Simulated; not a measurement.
## Be: one input, then a changed one

The cell comes from COD entry 9012017, which wasn't checked; take it as a given geometry. It was measured hot, at 658 K.

First run: DFT, LDA, PAW with the program's default frozen-core files, scalar-relativistic.

Command: `dft run input.yaml --threads 1 --pin off --max-ram 2048MiB --backend cpu --events-out ev --progress --plain --runs-dir out` The run took 3.5 s on 1 thread of Intel(R) Xeon(R) Platinum 8259CL CPU @ 2.50GHz (Skylake/Cascade Lake), with other jobs on the host, peak memory 0.35 GiB.

```yaml
crystal:
  lattice:
    - [2.2995019849, 0.0, 0.0]
    - [-1.1497509925, 1.991427135, 0.0]
    - [0.0, 0.0, 3.6009]
  atoms:
    - { symbol: Be, position: [0.3333333333, 0.6666666667, 0.25] }
    - { symbol: Be, position: [0.6666666667, 0.3333333333, 0.75] }
kpoints:
  mp_grid: { grid: [20, 20, 11] }
  band_path:
    path:
      - [0.0, 0.0, 0.0]
      - [0.5, 0.0, 0.0]
      - [0.3333333333, 0.3333333333, 0.0]
      - [0.0, 0.0, 0.0]
      - [0.0, 0.0, 0.5]
      - [0.5, 0.0, 0.5]
      - [0.3333333333, 0.3333333333, 0.5]
      - [0.0, 0.0, 0.5]
      - [0.5, 0.0, 0.5]
    npoints: 5
scf:
  occupations: { method: fermi_dirac, width: 0.05 }
hamiltonian:
  xc: lda
  pseudopotentials: { kind: paw }
output:
  forces: true
  stress: true
  eigenvalues: true
  efg: { contact_densities: true }
```

Result: converged; pressure -9.94 GPa; no gap on the k mesh; 6 SCF iterations.

The input is then changed:

```diff
@@ -25,5 +25,5 @@
 hamiltonian:
   xc: lda
-  pseudopotentials: { kind: paw }
+  pseudopotentials: { kind: paw, source: jth }
 output:
   forces: true
@@ -31,3 +31,9 @@
   eigenvalues: true
   efg: { contact_densities: true }
+  write_density: true
+  write_potential: true
+  elf: true
+  volumetric_format: npy
+basis:
+  ecutwfc: "200 eV"
```

Question: Predict the outcome of the changed run.

Answer: It converged; pressure -17.38 GPa; no gap on the k mesh; 6 SCF iterations.
